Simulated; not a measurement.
Cu₂WS₄: reading a single point

```
CELL_PARAMETERS angstrom
-2.72967 2.72967 5.04827
2.72967 -2.72967 5.04827
2.72967 2.72967 -5.04827
ATOMIC_POSITIONS crystal
W 0.00000 0.00000 0.00000
Cu 0.00000 0.50000 0.50000
Cu 0.50000 0.00000 0.50000
S 0.35700 0.35700 0.47620
S 0.64300 0.11920 0.00000
S 0.88080 0.88080 0.52380
S 0.11920 0.64300 0.00000
```

Single point with r2SCAN, with U_eff = 6.43 eV on Cu d, U_eff = 2.65 eV on W d (all-electron-ortho-atomic projectors), collinear spin. Cutoff 500 eV, PAW datasets, 5×5×5 Γ-centred k mesh, fermi-dirac filling (width 0.1 eV).

The state carries no moments; the state need not be the lowest.

**Charges.** Bader charges in e: Cu +0.45, W +1.77, S -0.67. In the mean W gives up most and S takes most.
**Electronic structure.** The gap is 1.75 eV, indirect or between spins (the least direct gap found is 2.39 eV).
**Contacts.** Cu–S at 2.27 Å: least valence density 0.52 e/Å³ and ELF 0.21 there. W–S at 2.20 Å is left out, since its least density falls inside a PAW sphere. These are pseudo-fields; inside the PAW spheres they differ from the all-electron ones.
**Forces.** The largest is on S4 (and as large on other atoms): 1.19 eV/Å, components (0.27, 0.27, 1.12). It makes 142° with the line to a nearest neighbour, W1 at 2.20 Å, pointing away from it.
**Stress.** The pressure is 5.4 GPa (compression positive), so with the atoms held at these fractions the cell would first expand; the forces are large, so a full relaxation may end otherwise. The principal stresses 5.1, 5.1, 6.1 GPa differ, so its shape would change too.
**Band edges.** Within 0.7 eV of the edges, the states project mainly on S p (80 %) and Cu d (16 %) below the gap and on W d (55 %) and S p (32 %) above it.

Origin: a database entry at a rescaled volume. Caveats: the input typed no starting moments; no spin-orbit coupling, which can shift this gap by tenths of an eV.

The run behind this (7 atoms in its input) took 4.2 min on one thread (processor not recorded). The program was a development build.
